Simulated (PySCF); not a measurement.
# SiRu (Pm-3m) in PySCF: density of states with PBEsol

Aim: the density of states of SiRu with PBEsol.

Everything below comes from runs of PySCF 2.14.0. Logs are shortened: lines on timing, memory, paths and dates and some standing lists are left out, and cuts for length are marked.

## (1) Starting point

Symmetry: Pm-3m, No. 221, cubic system. The conventional cell has a = 2.916 Å, b = 2.916 Å, c = 2.916 Å, α = 90.00°, β = 90.00°, γ = 90.00°. Around Ru (site symmetry m-3m) lie 8 Si at 2.53 Å. Si (site symmetry m-3m) has 8 Ru at 2.53 Å as nearest neighbours.

The cell comes from a database or a generator and needn't be the stable form of this composition.

## (2) Density of states, PBEsol

run.py

```python
import json
import numpy as np
from pyscf.pbc import gto, scf, dft, df

cell = gto.Cell()
cell.basis = {'Ru': 'DZVP-MOLOPT-SR-GTH-q16', 'Si': 'DZVP-MOLOPT-SR-GTH-q4'}
cell.pseudo = {'Ru': 'GTH-PBE-q16', 'Si': 'GTH-PBE-q4'}
cell.fromfile('SiRu.cif')
cell.ke_cutoff = 83  # hartree
cell.exp_to_discard = 0.02
cell.precision = 1e-08
cell.space_group_symmetry = True
cell.symmorphic = False
cell.max_memory = 5880  # MB
cell.verbose = 4
cell.build()

res = {}
kpts = cell.make_kpts([9, 9, 9], space_group_symmetry=True, time_reversal_symmetry=True)
cell.space_group_symmetry = False  # the mesh holds the operations; no search on the supercells of the integral code
mf = dft.KRKS(cell, kpts, xc='pbesol')
mf = mf.multigrid_numint()
mf = mf.smearing(sigma=0.00183747, method='fermi')  # hartree
mf.conv_tol = 1e-07
mf.max_cycle = 60

mf.kernel()
res.update(converged=bool(mf.converged), e_tot=mf.e_tot, nelec=cell.nelectron, nao=cell.nao, mesh=list(map(int, cell.mesh)), a=cell.lattice_vectors().tolist(), coords=cell.atom_coords().tolist(),
           mo_energy=[np.real(x).tolist() for x in mf.mo_energy], mo_occ=[np.real(x).tolist() for x in mf.mo_occ])
res.update(e_free=mf.e_free, e_zero=mf.e_zero)
res.update(kpts=kpts.kpts_scaled_ibz.tolist(), weights=kpts.weights_ibz.tolist())
res['parts'] = {k: float(np.real(v)) for k, v in mf.scf_summary.items() if np.isscalar(v)}
json.dump(res, open('results.json', 'w'))
if not mf.converged:
    raise SystemExit('SCF not converged')

print('levels (eV)')
for i, kp in enumerate(res['kpts'][:40]):
    print('k %7.4f %7.4f %7.4f  ' % tuple(kp), ' '.join('%.3f' % (x * 27.211386) for x in res['mo_energy'][i][:15]))

mf = mf.to_khf()  # unfold to the whole mesh
kpts = mf.kpts
# Mulliken populations
dm, s = np.asarray(mf.make_rdm1()), np.asarray(mf.get_ovlp())
sites = cell.aoslice_by_atom()[:, 2:]
tot = np.einsum('kij,kji->i', dm, s).real / len(kpts)
res['mulliken'] = [cell.atom_charge(i) - tot[a0:a1].sum() for i, (a0, a1) in enumerate(sites)]
print('Mulliken charges', np.round(res['mulliken'], 5))

# density of states, Gaussians of 0.15 eV
e = np.asarray(mf.mo_energy).real.reshape(1, -1) * 27.211386
ef = mf.get_fermi()
ef = np.max(ef) * 27.211386
x = np.arange(-15, 10.01, 0.1) + round(ef, 1)
dos = np.exp(-((x[:, None, None] - e) / 0.15) ** 2 / 2).sum(-1).T / (0.15 * np.sqrt(2 * np.pi) * len(kpts)) * 2
res.update(dos_e=x.tolist(), dos=dos.tolist())
for a, b in zip(x[::5], dos.T[::5]):
    print('%8.2f' % a, ' '.join('%9.4f' % y for y in b))

# density on a uniform mesh
grids = dft.gen_grid.UniformGrids(cell)
grids.mesh = [17, 17, 17]
grids.build()
ni = dft.numint.KNumInt()
rho = [ni.get_rho(cell, x, grids, kpts) for x in [dm]]
np.save('rho.npy', np.reshape(rho, (-1, *grids.mesh)))
res['done'] = True
json.dump(res, open('results.json', 'w'))
```

SiRu.cif

```cif
data_SiRu
_cell_length_a 2.91612407
_cell_length_b 2.91612407
_cell_length_c 2.91612407
_cell_angle_alpha 90.00000000
_cell_angle_beta 90.00000000
_cell_angle_gamma 90.00000000
_space_group_name_H-M_alt 'P1'
_space_group_name_Hall 'P 1'
_space_group_IT_number 1
loop_
_space_group_symop_operation_xyz
'x,y,z'
loop_
_atom_site_label
_atom_site_type_symbol
_atom_site_symmetry_multiplicity
_atom_site_Wyckoff_symbol
_atom_site_fract_x
_atom_site_fract_y
_atom_site_fract_z
_atom_site_occupancy
Ru1 Ru 1 a 0.0000000000 0.0000000000 0.0000000000 1
Si1 Si 1 a 0.5000000000 0.5000000000 0.5000000000 1
```

Potentials or basis: DZVP-MOLOPT-SR/GTH-PBE (potentials made for PBE).

Run with:

```bash
OMP_NUM_THREADS=4 python -u run.py > log
```

The log of the run:

```text
Discarded 0 diffused primitive functions, 0 contracted functions
time reversal: False
k-points in IBZ                         weights
  0:  0.000000,  0.000000,  0.000000    0/729
  1:  0.555556,  0.000000, -0.000000    5/729
  2:  0.555556,  0.555556, -0.000000    11/729
  3:  0.555556,  0.555556,  0.555556    7/729
  4:  0.666667, -0.000000, -0.000000    5/729
  5:  0.666667,  0.555556, -0.000000    23/729
[... 27 lines left out ...]
 33:  0.888889,  0.888889,  0.777778    23/729
 34:  0.888889,  0.888889,  0.888889    7/729

******** <class 'pyscf.pbc.scf.smearing.SmearingKsymAdaptedKRKS'> ********
method = SmearingKsymAdaptedKRKS
initial guess = minao
damping factor = 0
level_shift factor = 0
DIIS = <class 'pyscf.scf.diis.CDIIS'>
diis_start_cycle = 1
diis_space = 8
diis_damp = 0
SCF conv_tol = 1e-07
SCF conv_tol_grad = None
SCF max_cycles = 60
direct_scf = True
direct_scf_tol = 1e-13

******** PBC SCF flags ********
N kpts (BZ) = 729
N kpts (IBZ) = 35
Exchange divergence treatment (exxdiv) = ewald
    madelung (= occupied orbital energy shift) = 0.05720809657312581
    Total energy shift due to Ewald probe charge = -1/2 * Nelec*madelung = -0.572080965731
DF object = <pyscf.pbc.df.fft.FFTDF object>
XC functionals = pbesol
small_rho_cutoff = 0
Uniform grid, mesh = [25 25 25]
Set gradient conv threshold to 0.000316228
nelec by numeric integration = 20.000000000001062
init E= -98.2343029781789
    sigma = 0.00183747  Optimized mu = 0.810822673484  entropy = 0.194386858493
nelec by numeric integration = 19.999999999509253
    Total E(T) = -97.9846765134025  Free energy = -97.9850336934233  E0 = -97.9848551034129
cycle= 1 E= -97.9846765134025  delta_E= 0.25  |g|= 7.16  |ddm|=   28
    sigma = 0.00183747  Optimized mu = 0.576114979109  entropy = 0.106080573628
nelec by numeric integration = 20.000000000066628
    Total E(T) = -95.4677111117379  Free energy = -95.4679060316095  E0 = -95.4678085716737
cycle= 2 E= -95.4677111117379  delta_E= 2.52  |g|= 15.5  |ddm|= 41.6
    sigma = 0.00183747  Optimized mu = 0.736879871013  entropy = 0.0541156814393
nelec by numeric integration = 19.99999999994787
    Total E(T) = -98.5766644891274  Free energy = -98.5767639250686  E0 = -98.576714207098
cycle= 3 E= -98.5766644891274  delta_E= -3.11  |g|= 1.01  |ddm|= 32.1
    sigma = 0.00183747  Optimized mu = 0.738489537672  entropy = 0.0535448065431
nelec by numeric integration = 19.999999999887383
    Total E(T) = -98.5872967755556  Free energy = -98.5873951625313  E0 = -98.5873459690434
cycle= 4 E= -98.5872967755556  delta_E= -0.0106  |g|= 0.415  |ddm|= 5.02
    sigma = 0.00183747  Optimized mu = 0.733615819836  entropy = 0.057945441075
nelec by numeric integration = 19.999999999891784
    Total E(T) = -98.5892509036929  Free energy = -98.5893573767025  E0 = -98.5893041401977
cycle= 5 E= -98.5892509036929  delta_E= -0.00195  |g|= 0.0546  |ddm|= 0.65
    sigma = 0.00183747  Optimized mu = 0.732927778182  entropy = 0.0592723568046
nelec by numeric integration = 19.99999999989253
    Total E(T) = -98.5892828473604  Free energy = -98.5893917585379  E0 = -98.5893373029491
cycle= 6 E= -98.5892828473604  delta_E= -3.19e-05  |g|= 0.00581  |ddm|= 0.0865
    sigma = 0.00183747  Optimized mu = 0.732843129743  entropy = 0.0594284766505
nelec by numeric integration = 19.9999999998927
    Total E(T) = -98.5892829557056  Free energy = -98.5893921537485  E0 = -98.5893375547271
cycle= 7 E= -98.5892829557056  delta_E= -1.08e-07  |g|= 1.39e-05  |ddm|= 0.0104
    sigma = 0.00183747  Optimized mu = 0.732842834613  entropy = 0.059429477633
nelec by numeric integration = 19.99999999989264
    Total E(T) = -98.5892829538701  Free energy = -98.5893921537524  E0 = -98.5893375538112
cycle= 8 E= -98.5892829538701  delta_E= 1.84e-09  |g|= 7.2e-07  |ddm|= 3.83e-05
    sigma = 0.00183747  Optimized mu = 0.732842875619  entropy = 0.0594293941941
nelec by numeric integration = 19.999999999892793
    Total E(T) = -98.5892829540217  Free energy = -98.5893921537507  E0 = -98.5893375538862
Extra cycle  E= -98.5892829540217  delta_E= -1.52e-10  |g|= 2.09e-06  |ddm|= 5.41e-06
converged SCF energy = -98.5892829540217
levels (eV)
k  0.0000  0.0000  0.0000   -56.001 -23.088 -23.088 -23.088 6.576 14.644 14.644 18.975 18.975 18.975 22.565 22.565 22.565 29.920 29.920
k  0.5556  0.0000 -0.0000   -55.980 -23.366 -23.063 -23.063 9.948 11.911 15.641 16.575 16.575 19.331 20.985 26.004 28.234 28.234 30.629
k  0.5556  0.5556 -0.0000   -55.961 -23.328 -23.328 -23.037 10.332 14.612 15.508 16.068 17.349 17.404 20.585 23.338 24.488 26.066 32.280
k  0.5556  0.5556  0.5556   -55.941 -23.295 -23.295 -23.295 12.345 12.811 12.811 17.261 20.104 20.104 21.530 23.184 23.184 26.807 26.807
k  0.6667 -0.0000 -0.0000   -55.985 -23.304 -23.068 -23.068 8.615 13.371 15.380 16.956 16.956 19.248 20.564 26.349 26.349 26.850 30.861
k  0.6667  0.5556 -0.0000   -55.965 -23.337 -23.269 -23.043 10.296 13.633 15.575 16.397 17.162 17.746 20.695 23.732 25.268 26.649 30.817
[... 27 lines left out ...]
k  0.8889  0.8889  0.7778   -55.987 -23.200 -23.109 -23.106 7.945 14.628 15.078 17.216 17.369 18.380 21.539 24.024 24.078 29.787 31.982
k  0.8889  0.8889  0.8889   -55.993 -23.119 -23.114 -23.114 7.283 14.834 14.834 17.771 18.264 18.264 22.784 22.784 23.148 30.685 30.685
Mulliken charges [ 0.03426 -0.03426]
    4.90    0.0000
    5.40    0.0000
    5.90    0.0000
    6.40    0.0046
    6.90    0.0925
    7.40    0.0955
[... 43 lines left out ...]
   29.40    0.7783
   29.90    0.6624
```

Wall time 2.5 min (4 threads of Intel Xeon at 2.50GHz (Skylake/Cascade Lake), shared host); peak memory 2.1 GiB.

What came out:

| Quantity | Value |
| --- | --- |
| Free energy | -2682.7540 eV |
| Band gap on the k mesh | none (metal or under the smearing width) |
| Mulliken charges | Ru +0.03; Si -0.03 e |

States per cell in windows of 1 eV (zero at the Fermi level; states under -8 eV left out):
```
from (eV)  total
     -8.0   0.35
     -7.0   1.24
     -6.0   1.25
     -5.0   1.20
     -4.0   1.65
     -3.0   2.17
     -2.0   1.63
     -1.0   0.51
      0.0   0.86
      1.0   1.22
      2.0   0.59
      3.0   0.92
      4.0   0.79
      5.0   0.99
      6.0   1.18
      7.0   0.66
```

Caveat: Mulliken charges move with the basis; the basis of atomic orbitals isn't converged, which shifts pressures, moduli and gaps.
